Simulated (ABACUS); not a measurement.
# SiO2 (R32) in ABACUS: settings compared

One crystal, SiO2, is run at these levels: PBE, PBE+D2, PBE+D3; tasks: relaxation of cell and atoms.

Everything below comes from runs of ABACUS 3.10.1. Logs are shortened: lines on timing, memory, paths and dates and some standing lists are left out, and cuts for length are marked.

### 1 Starting point

Symmetry: R32, No. 155, trigonal system. The conventional cell has a = 7.951 Å, b = 7.951 Å, c = 7.850 Å, α = 90.00°, β = 90.00°, γ = 120.00°. Si (site symmetry 2) is surrounded by 4 O at 1.61 to 1.62 Å. O (site symmetry 2) has 2 Si at 1.61 Å as nearest neighbours. O (site symmetry 2) is surrounded by 2 Si at 1.62 Å.

The cell comes from a database or a generator and needn't be the stable form of this composition.

### 2 Relaxation of cell and atoms, PBE

Input file INPUT:

```
INPUT_PARAMETERS
suffix              SiO2
calculation         cell-relax
basis_type          lcao
pseudo_dir          ./
orbital_dir         ./
symmetry            1
dft_functional      pbe
ecutwfc             100
pseudo_rcut         7
nspin               1
nbands              29
ks_solver           genelpa
smearing_method     fd
smearing_sigma      0.00367493
scf_thr             1e-07
scf_nmax            100
mixing_type         broyden
mixing_beta         0.7
cal_force           1
cal_stress          1
out_mul             1
relax_nmax          60
force_thr_ev        0.01
relax_method        cg
out_stru            1
stress_thr          0.5
```

Input file STRU:

```
ATOMIC_SPECIES
Si 28.0850 Si.upf
O 15.9990 O.upf

NUMERICAL_ORBITAL
Si_confined-atom_7au_2s2p1d.orb
O_confined-atom_6au_2s2p1d.orb

LATTICE_CONSTANT
1.8897261246

LATTICE_VECTORS
3.9755720963 2.2952976200 2.6165425814
-3.9755720963 2.2952976200 2.6165425814
0.0000000000 -4.5905952400 2.6165425814

ATOMIC_POSITIONS
Direct

Si
0.0
3
0.2843290800 0.5000000000 0.7156709200 1 1 1
0.5000000000 0.7156709200 0.2843290800 1 1 1
0.7156709200 0.2843290800 0.5000000000 1 1 1

O
0.0
6
0.3335183350 0.6664816650 0.0000000000 1 1 1
0.6664816650 0.0000000000 0.3335183350 1 1 1
0.0000000000 0.3335183350 0.6664816650 1 1 1
0.6905117700 0.5000000000 0.3094882300 1 1 1
0.5000000000 0.3094882300 0.6905117700 1 1 1
0.3094882300 0.6905117700 0.5000000000 1 1 1
```

Input file KPT:

```
K_POINTS
0
Gamma
4 4 4 0 0 0
```

Potentials or basis: PseudoDojo NC SR 0.4.1 PBE standard, DZP LCAO (the cutoffs set its grid).

Started as:

```console
$ OMP_NUM_THREADS=1 mpirun -np 4 abacus > log
```

running log:

```text
ABACUS v3.10.1

               Atomic-orbital Based Ab-initio Computation at UStc

 ------------------------------------------------------------------------------------

 READING GENERAL INFORMATION
                           global_out_dir = OUT.SiO2/
                           global_in_card = INPUT
                               pseudo_dir = ./
                              orbital_dir = ./
                                    DSIZE = 4
                                    GSIZE = 1

 READING UNITCELL INFORMATION
                                    ntype = 2
                  lattice constant (Bohr) = 1.88973
              lattice constant (Angstrom) = 1

 READING ATOM TYPE 1
                               atom label = Si
                      L=0, number of zeta = 2
                      L=1, number of zeta = 2
                      L=2, number of zeta = 1
             number of atom for this type = 3

 READING ATOM TYPE 2
                               atom label = O
                      L=0, number of zeta = 2
                      L=1, number of zeta = 2
                      L=2, number of zeta = 1
             number of atom for this type = 6

                        TOTAL ATOM NUMBER = 9
DIRECT COORDINATES
    atom                   x                   y                   z     mag                  vx                  vy                  vz
taud_Si1            0.2843290800        0.5000000000        0.7156709200  0.0000        0.0000000000        0.0000000000        0.0000000000
taud_Si2            0.5000000000        0.7156709200        0.2843290800  0.0000        0.0000000000        0.0000000000        0.0000000000
taud_Si3            0.7156709200        0.2843290800        0.5000000000  0.0000        0.0000000000        0.0000000000        0.0000000000
taud_O1            0.3335183350        0.6664816650        0.0000000000  0.0000        0.0000000000        0.0000000000        0.0000000000
taud_O2            0.6664816650        0.0000000000        0.3335183350  0.0000        0.0000000000        0.0000000000        0.0000000000
taud_O3            0.0000000000        0.3335183350        0.6664816650  0.0000        0.0000000000        0.0000000000        0.0000000000
taud_O4            0.6905117700        0.5000000000        0.3094882300  0.0000        0.0000000000        0.0000000000        0.0000000000
taud_O5            0.5000000000        0.3094882300        0.6905117700  0.0000        0.0000000000        0.0000000000        0.0000000000
taud_O6            0.3094882300        0.6905117700        0.5000000000  0.0000        0.0000000000        0.0000000000        0.0000000000

                          Volume (Bohr^3) = 966.75
                             Volume (A^3) = 143.257

 Lattice vectors: (Cartesian coordinate: in unit of a_0)
             +3.97557             +2.2953            +2.61654
             -3.97557             +2.2953            +2.61654
                   +0             -4.5906            +2.61654
 Reciprocal vectors: (Cartesian coordinate: in unit of 2 pi/a_0)
            +0.125768          +0.0726122           +0.127395
            -0.125768          +0.0726122           +0.127395
                   +0           -0.145224           +0.127395
 The esolver type has been set to : ksdft_lcao

                PAO radial cut off (Bohr) = 7

 Read in pseudopotential file is Si.upf
                     pseudopotential type = NC
          exchange-correlation functional = PBE
                 nonlocal core correction = 1
                        valence electrons = 4
                                     lmax = 2
                           number of zeta = 2
                     number of projectors = 6
                           L of projector = 0
[... 5 lines left out ...]
                PAO radial cut off (Bohr) = 7

 Read in pseudopotential file is O.upf
                     pseudopotential type = NC
          exchange-correlation functional = PBE
                 nonlocal core correction = 1
                        valence electrons = 6
                                     lmax = 2
                           number of zeta = 2
                     number of projectors = 5
                           L of projector = 0
                           L of projector = 0
                           L of projector = 1
                           L of projector = 1
                           L of projector = 2
     initial pseudo atomic orbital number = 36

 SETUP THE ELECTRONS NUMBER
            electron number of element Si = 4
      total electron number of element Si = 12
             electron number of element O = 6
       total electron number of element O = 36
            AUTOSET number of electrons:  = 48
                           occupied bands = 24
                                   NLOCAL = 117
                                   NBANDS = 29
                                   NBANDS = 29
                                   NLOCAL = 117

 SETUP THE PLANE WAVE BASIS
 energy cutoff for charge/potential (unit:Ry) = 400
            fft grid for charge/potential = [ 64, 64, 64 ]
                        fft grid division = [ 4, 4, 4 ]
        big fft grid for charge/potential = [ 16, 16, 16 ]
                                     nbxx = 1024
                                     nrxx = 65536

 SETUP PLANE WAVES FOR CHARGE/POTENTIAL
                    number of plane waves = 130645
                         number of sticks = 3143

 PARALLEL PW FOR CHARGE/POTENTIAL
     PROC   COLUMNS(POT)             PW
        1            786          32661
        2            786          32661
        3            786          32662
        4            785          32661
 --------------- sum -------------------
        4           3143         130645
                            number of |g| = 7749
                                  max |g| = 36.1804
                                  min |g| = 0.0373195

----------- Double Check Mixing Parameters Begin ------------
mixing_type: broyden
mixing_beta: 0.7
mixing_gg0: 1
mixing_gg0_min: 0.1
mixing_ndim: 8
----------- Double Check Mixing Parameters End ------------

 LATTICE VECTORS: (CARTESIAN COORDINATE: IN UNIT OF A0)
             +3.97557             +2.2953            +2.61654
             -3.97557             +2.2953            +2.61654
                   +0             -4.5906            +2.61654
                       right hand lattice = 1
                                   NORM_A = 5.28392
                                   NORM_B = 5.28392
                                   NORM_C = 5.28392
                           ALPHA (DEGREE) = 97.5957
                           BETA  (DEGREE) = 97.5957
                           GAMMA (DEGREE) = 97.5957

 The lattice vectors have been changed (STRU_SIMPLE.cif)

(for optimal symmetric configuration:)
                             BRAVAIS TYPE = 7
                     BRAVAIS LATTICE NAME = 07. Rhombohedral (Trigonal) cell
                                    ibrav = 7
                                    IBRAV = 7
                                  BRAVAIS = TRIGONAL (RHOMBOEDRIC) CELL
                       LATTICE CONSTANT A = 5.28392
                               COS(ALPHA) = -0.132181
Original cell was already a primitive cell.
                        ROTATION MATRICES = 12
              PURE POINT GROUP OPERATIONS = 6
                   SPACE GROUP OPERATIONS = 6
                                       C2 = 3
                                       C3 = 2
                                       C4 = 0
                                       C6 = 0
                                       S1 = 0
                                       S3 = 0
                                       S4 = 0
                                       S6 = 0
                              POINT GROUP = D_3
                                       C2 = 3
                                       C3 = 2
                                       C4 = 0
                                       C6 = 0
                                       S1 = 0
                                       S3 = 0
                                       S4 = 0
                                       S6 = 0
               POINT GROUP IN SPACE GROUP = D_3

 SETUP K-POINTS
                                    nspin = 1
                   Input type of k points = Monkhorst-Pack(Gamma)
                                   nkstot = 64
                       right hand lattice = 1
(for reciprocal lattice: )
                             BRAVAIS TYPE = 7
                     BRAVAIS LATTICE NAME = 07. Rhombohedral (Trigonal) cell
                                    ibrav = 7
                       right hand lattice = 1
(for k-lattice: )
                             BRAVAIS TYPE = 7
                     BRAVAIS LATTICE NAME = 07. Rhombohedral (Trigonal) cell
                                    ibrav = 7
                       right hand lattice = 1
                        ROTATION MATRICES = 12
                               nkstot_ibz = 13
K-POINTS REDUCTION ACCORDING TO SYMMETRY
     IBZ    DIRECT_X    DIRECT_Y    DIRECT_Z  WEIGHT  ibz2bz
       1  0.00000000  0.00000000  0.00000000  0.0156       0
       2  0.25000000  0.00000000  0.00000000  0.0938       1
       3  0.50000000  0.00000000  0.00000000  0.0469       2
       4  0.25000000  0.25000000  0.00000000  0.0938       5
       5  0.50000000  0.25000000  0.00000000  0.1875       6
       6 -0.25000000  0.25000000  0.00000000  0.0938       7
       7  0.50000000  0.50000000  0.00000000  0.0469      10
       8  0.25000000  0.25000000  0.25000000  0.0312      21
       9  0.50000000  0.25000000  0.25000000  0.0938      22
      10  0.25000000  0.25000000 -0.25000000  0.0938      23
      11  0.50000000  0.50000000  0.25000000  0.0938      26
      12  0.50000000  0.25000000 -0.25000000  0.0938      27
      13  0.50000000  0.50000000  0.50000000  0.0156      42

                               nkstot now = 13
[... K-POINTS DIRECT COORDINATES: 13 rows ...]

           k-point number in this process = 13
       minimum distributed K point number = 13
[... stars of the k points ...]

[... K-POINTS CARTESIAN COORDINATES: 13 rows ...]

[... K-POINTS DIRECT COORDINATES: 13 rows ...]

 SETUP PLANE WAVES FOR WAVE FUNCTIONS
     energy cutoff for wavefunc (unit:Ry) = 100
              fft grid for wave functions = [ 64, 64, 64 ]
                    number of plane waves = 19643
                         number of sticks = 883

 PARALLEL PW FOR WAVE FUNCTIONS
     PROC   COLUMNS(POT)             PW
        1            221           4912
        2            220           4909
        3            221           4911
        4            221           4911
 --------------- sum -------------------
        4            883          19643

 SET NONLOCAL PSEUDOPOTENTIAL PROJECTORS
 SET NONLOCAL PSEUDOPOTENTIAL PROJECTORS
 max number of nonlocal projetors among all species is 6

 -------------------------------------------
 STEP OF RELAXATION : 1
 -------------------------------------------

 SETUP SEARCHING RADIUS FOR PROGRAM TO SEARCH ADJACENT ATOMS
                  longest orb rcut (Bohr) = 7
   longest nonlocal projector rcut (Bohr) = 1.94
                     search radius (Bohr) = 17.9
              searching radius is (Bohr)) = 17.9
         searching radius unit is (Bohr)) = 1.89
                         PeriodicBoundary = 1
                        Radius(unit:lat0) = 9.46
                                   glayer = [ 3, 3, 3 ]
                             glayer_minus = [ 2, 2, 2 ]

Find the coordinate range of the input atom(unit:lat0).
                                  min_tau = [ -17.4, -20.7, -13.1 ]
                                  max_tau = [ 18.6, 20.7, 19.6 ]
                                BoxNumber = [ 5, 5, 5 ]

 SETUP EXTENDED REAL SPACE GRID FOR GRID INTEGRATION
                          real space grid = [ 64, 64, 64 ]
                 big cell numbers in grid = [ 16, 16, 16 ]
             meshcell numbers in big cell = [ 4, 4, 4 ]
                        extended fft grid = [ 12, 12, 12 ]
                dimension of extened grid = [ 41, 41, 41 ]
                            UnitCellTotal = 27
              Atom number in sub-FFT-grid = 9
    Local orbitals number in sub-FFT-grid = 117
                                ParaV.nnr = 38023
                                 init_chg = atomic

 LCAO ALGORITHM --------------- ION=   1  ELEC=   1--------------------------------

 Density error is 0.202623499061
----------------------------------------------------------
     Energy           Rydberg                 eV
----------------------------------------------------------
 E_KohnSham     -223.5869869868      -3042.0570216720
 E_Harris       -206.2562427955      -2806.2601500900
 E_Fermi        0.1341690923         1.8254641506
----------------------------------------------------------

 LCAO ALGORITHM --------------- ION=   1  ELEC=   2--------------------------------

 Density error is 0.120411769503
----------------------------------------------------------
     Energy           Rydberg                 eV
----------------------------------------------------------
 E_KohnSham     -224.2673018224      -3051.3131798709
 E_Harris       -234.4116337057      -3189.3338958867
 E_Fermi        0.2818235655         3.8344063219
----------------------------------------------------------
[... 2472 lines left out ...]
----------------------------------------------------------------
 TOTAL-STRESS (KBAR)
----------------------------------------------------------------
         0.0616081906         0.0000000000        -0.0000000000
         0.0000000000         0.0616081906        -0.0000000000
         0.0000000000         0.0000000000         0.1816801498
----------------------------------------------------------------
 TOTAL-PRESSURE: 0.101632 KBAR

 Largest gradient in force is 0.009131 eV/A.
 Threshold is 0.010000 eV/A.

 Largest gradient in stress is 0.181680 kbar.
 Threshold is 0.500000 kbar.

 Relaxation is converged!

 --------------------------------------------
 !FINAL_ETOT_IS -3053.6108217819651145 eV
 --------------------------------------------
```

Wall time 87 s (4 MPI ranks of Intel Xeon 6975P-C (Granite Rapids), shared host); peak memory 0.48 GiB.

What came out:

* Free energy: -3053.6108 eV
* Relaxed volume: 16.26 Å³/atom
* Relaxed cell: a = 5.319 Å, b = 5.319 Å, c = 5.319 Å, α = 97.39°, β = 97.39°, γ = 97.39°
* Space group after relaxing (to 0.05 Å): R32 (No. 155)
* Energy gained by relaxing: 23.2 meV/atom
* Ionic steps: 22
* Pressure after relaxing: 0.0 GPa
* Largest force after relaxing: 0.009 eV/Å
* Mulliken charges: Si +0.37, +0.36; O -0.18, -0.15, -0.13, -0.21, -0.19, -0.24 e

Forces on the atoms (eV/Å):
```
Si  -0.005 -0.008  0.000
Si  -0.005  0.008  0.000
Si   0.009  0.000  0.000
O   -0.005  0.000  0.000
O    0.003  0.005  0.000
O    0.003 -0.005  0.000
O   -0.003 -0.006  0.000
O   -0.003  0.006  0.000
O    0.007  0.000  0.000
```

The path:
```tsv
step	energy change (eV)	largest force (eV/Å)	pressure (GPa)	volume (Å³)
1	0.0000	1.0421	7.27	143.26
2	0.2053	1.0354	-9.18	159.34
3	-0.1931	0.1203	-0.48	149.54
4	-0.1931	0.1202	-0.48	149.54
5	-0.1971	0.2399	-0.48	149.05
6	-0.1973	0.1813	-0.49	149.14
7	-0.2013	0.1010	-0.04	148.29
8	-0.2016	0.0899	0.12	148.01
9	-0.2032	0.0790	0.04	147.88
10	-0.2061	0.0483	-0.19	147.50
11	-0.2065	0.0393	-0.11	147.40
12	-0.2071	0.0419	0.12	147.10
13	-0.2075	0.0391	0.05	147.12
14	-0.2079	0.0309	-0.18	147.17
15	-0.2082	0.0250	-0.12	146.98
16	-0.2084	0.0642	-0.01	146.64
17	-0.2086	0.0252	0.02	146.48
18	-0.2087	0.0216	0.04	146.42
19	-0.2087	0.0164	0.00	146.43
20	-0.2087	0.0102	-0.07	146.46
21	-0.2088	0.0093	-0.05	146.43
22	-0.2088	0.0091	0.01	146.34
```

Final structure:
```cif
data_structure
_symmetry_space_group_name_H-M 'P 1'
_symmetry_Int_Tables_number 1
_cell_length_a 5.3186
_cell_length_b 5.3186
_cell_length_c 5.3186
_cell_angle_alpha 97.390
_cell_angle_beta 97.390
_cell_angle_gamma 97.390
_cell_volume 146.34
loop_
_atom_site_label
_atom_site_type_symbol
_atom_site_fract_x
_atom_site_fract_y
_atom_site_fract_z
_atom_site_occupancy
Si1 Si 0.28386 0.50000 0.71614 1
Si2 Si 0.50000 0.71614 0.28386 1
Si3 Si 0.71614 0.28386 0.50000 1
O1 O 0.32578 0.67422 0.00000 1
O2 O 0.67422 0.00000 0.32578 1
O3 O 0.00000 0.32578 0.67422 1
O4 O 0.69605 0.50000 0.30395 1
O5 O 0.50000 0.30395 0.69605 1
O6 O 0.30395 0.69605 0.50000 1
```

Caveat: the atomic orbitals were generated for these runs and aren't a published set; Mulliken charges move with the basis; the basis of atomic orbitals isn't converged, which shifts pressures, moduli and gaps.

(Continued in part 2 of 2.)
